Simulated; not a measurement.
NMR crystallography of Be₃N₂: given against relaxed positions

Start: a structure deposited in the COD.

Space group Ia-3 (No. 206); a = 8.1452 Å.

| site | Wyckoff | site symmetry | x | y | z |
| --- | --- | --- | --- | --- | --- |
| Be | 48e | 1 | 0.3865 | 0.1465 | 0.3758 |
| N25 | 24d | 2.. | 0.4785 | 0.5000 | 0.7500 |
| N37 | 8b | .-3. | 0.2500 | 0.2500 | 0.2500 |

One atom of each set is listed; the run and its k-mesh use a cell of 40 atoms with edges of 7.05, 7.05, 7.05 Å.

Level of theory: DFT, PBE, plane waves and PAW, scalar-relativistic, 420 eV cutoff, Γ-centred 5×5×5 k-points, Fermi–Dirac smearing 0.02 eV.

The largest force at the start is 0.80 eV/Å. Relaxing the ions at fixed cell moves them by 0.035 Å at most (atom 13, Be) and 0.027 Å rms.

| site | moved (Å) | first shell before | first shell after | V_zz before (10²¹ V/m²) | η before |
| --- | --- | --- | --- | --- | --- |
| Be | 0.035 | 4 N at 1.72–1.82 Å | 4 N at 1.70–1.79 Å | 0.32 | 0.61 |
| N25 | 0.004 | 6 Be at 1.72–1.82 Å | 6 Be at 1.70–1.79 Å | -0.90 | 0.65 |
| N37 | 0.000 | 6 Be at 1.73 Å | 6 Be at 1.75 Å | -1.26 | 0.00 |

Task: How do the gradients change?

Result: 

| site | V_zz after | η after | change of V_zz |
| --- | --- | --- | --- |
| Be | 0.27 | 0.96 | -0.05 |
| N25 | 0.61 | 0.37 | – |
| N37 | -1.26 | 0.00 | 0.00 |

The largest change of V_zz along a kept axis is on Be, from 0.32 to 0.27. The whole tensor moves most on N25, by 0.65 along its most changed direction. Where |V_zz| stays above 0.1 and the axes keep their order, η moves most on Be, from 0.61 to 0.96. On N25 the largest principal value lies along another axis in the second run, so the two V_zz can't be compared directly.

Timing: of two timed runs behind this (inputs of 40 atoms), the shorter needed 21 s of wall time and the longer 44 s, on one thread of Intel Xeon 6975P-C (Granite Rapids). Launch command: `dft run input.yaml --threads 1 --pin off --max-ram 2560MiB --backend cpu --events-out ev --progress --plain --runs-dir out`. The hosts were shared with other jobs. The program was a development build.
